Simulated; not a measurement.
LiTiTe2 (P-3m1); volume scaled by 0.82.

```
Li Ti Te
1.0
     3.74597    0.00000    0.00000
    -1.87298    3.24410    0.00000
     0.00000    0.00000    6.43825
Li Ti Te
1 1 2
Direct
  0.00000 0.00000 0.50000
  0.00000 0.00000 0.00000
  0.33333 0.66667 0.23864
  0.66667 0.33333 0.76136
```

The reference geometry is a structure from the Materials Project; nothing is relaxed.

Settings: PBE, 10×10×5 k mesh, Fermi–Dirac smearing of 0.05 eV. PAW means the program on its default frozen-core files. Site moments are integrated in spheres about the atoms. Start moments (μB): Ti2 1.

The self-consistent cycle went as follows.

```tsv
iteration	Harris–Foulkes energy less the last (meV)	density residual (eV)	M (μB)	∫|m| (μB)
1	304.989	9.7e-01	0.3788	0.4520
2	111.372	7.0e-01	0.3912	0.4624
3	26.690	6.2e-02	0.3865	0.4441
4	1.782	6.5e-03	0.3626	0.4145
5	0.092	1.2e-03	0.3509	0.4003
6	0.082	6.1e-04	0.3432	0.3901
7	0.013	1.9e-05	0.3379	0.3835
8	0.002	3.5e-06	0.3333	0.3778
9	0.001	4.2e-06	0.3302	0.3739
10	0.000	4.9e-08	0.3274	0.3705
11	0.000	6.7e-08	0.3262	0.3690
12	0.000	3.1e-09	0.3259	0.3686
13	0.000	1.0e-09	0.3258	0.3685
```

Site moments (μB): Li1 0.00, Ti2 0.25, Te3 0.00, Te4 0.00. Cell moment 0.33 μB.

Spin–orbit coupling is left out although heavy atoms are present. These are results for the start and cell typed. The real compound can order otherwise, in a larger cell, or not at all, since semilocal functionals without spin fluctuations often overstate magnetism; near a collapse of the moment, mesh and smearing move it by tens of per cent.

The run behind this (4 atoms in its input) took 11 s (wall time) on 2 threads of Arm Neoverse V2, with a peak memory of 0.51 GiB. Command: `dft run input.yaml --threads 2 --pin off --max-ram 6144MiB --backend cpu --events-out ev --progress --plain --runs-dir out`. The host was shared, and the program was a development build.
